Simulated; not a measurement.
Collinear states of Fe₂Ni

Level of theory: DFT PBE, scalar-relativistic, plane waves, PAW.

```
Fe Ni
1.0
     0.00000    3.26414    3.26414
     3.26414    0.00000    3.26414
     3.26414    3.26414    0.00000
Fe Ni
4 2
Cartesian
  2.4481 2.4481 0.8160
  2.4481 0.8160 2.4481
  0.8160 2.4481 2.4481
  0.8160 0.8160 0.8160
  4.8962 4.8962 4.8962
  3.2641 3.2641 3.2641
```

```
plane-wave cutoff                               : 420 eV
Γ-centred k-mesh                                : 10×10×10
occupation rule                                 : Gaussian smearing, 0.1 eV
list of starting moments (μB, in atom order)    : 4 4 4 4 2 2
check for lower electronic states after the SCF : off
```

Each order was relaxed in cell and atoms. Site moments are spin moments in atom-centred spheres that scale with the neighbour distance. The states are those that the runs reached from these starts; a lower one can exist. No antiferromagnetic start is among these.

Problem. Starts tried: no spin; ferromagnetic. Which state comes out lowest, and what are the moments?

Solution. The lowest state is ferromagnetic, reached from the start “ferromagnetic”, with site moments (μB) Fe +2.09 (×4), Ni +0.76 (×2).

```tsv
start	ends	energy above lowest (meV/atom)	site moments (μB)	gap on mesh (eV)	volume (Å³/atom)
no spin	non-magnetic	308	none over 0.05	metal	11.07
ferromagnetic	ferromagnetic	0.00	Fe +2.09 (×4), Ni +0.76 (×2)	metal	11.72
```

Cost: 2 runs of about 4.5 core-minutes in all, on Arm Neoverse V1 (shared hosts).